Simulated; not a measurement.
The system is AgI.

```
I Ag
1.0
     0.00000    3.08450    3.08450
     3.08450    0.00000    3.08450
     3.08450    3.08450    0.00000
I Ag
1 1
Direct
  0.50000 0.50000 0.50000
  0.00000 0.00000 0.00000
```

Measurements of this composition are mostly on another form, of space group No. 229.

| Quantity | Value |
| --- | --- |
| Program | unnamed code |
| Task | single point |
| Functional | PBE |
| Potentials or basis | built-in PAW |
| Cutoff | 420 eV (not typed: the program's choice for these potentials) |
| k mesh | 8 × 8 × 8 |
| Occupations | fermi-dirac, width 0.05 eV |
| Spin | no spin polarisation |

On this cell: pressure -0.2 GPa; largest force zero by symmetry; band gap on the k mesh 0.74 eV, indirect (least direct gap 2.26 eV).

The same run follows on a disturbed copy (atoms moved at random, drawn with an rms of 0.05 Å):

```xyz
2
Lattice="0.0000 3.0845 3.0845 3.0845 0.0000 3.0845 3.0845 3.0845 0.0000" Properties=species:S:1:pos:R:3 pbc="T T T"
I     3.1020    3.0677    3.0587
Ag   -0.0295    0.0313    0.0370
```

Question: What changes?

Answer: The energy moves by +1.0 meV/atom; pressure -0.1 GPa; largest force 0.044 eV/Å; band gap on the k mesh 0.74 eV, indirect (least direct gap 2.24 eV).

Forces in eV/Å, atoms in the order of the input:
```
I   -0.022  0.022  0.030
Ag   0.022 -0.022 -0.030
```

Caveats: spin-orbit coupling is left out, which moves the levels of the heavy elements.

A k mesh can miss the band edges.

Of two timed runs behind this (PBE single point; inputs of 2 atoms), the shorter took 2.3 s of wall time and the longer 18 s, on one thread of Intel Xeon at 2.3 GHz. Launch command: `dft run input.yaml --threads 1 --pin off --max-ram 3584MiB --backend cpu --events-out ev --progress --plain --runs-dir out`. The hosts were shared, and the program was a development build.
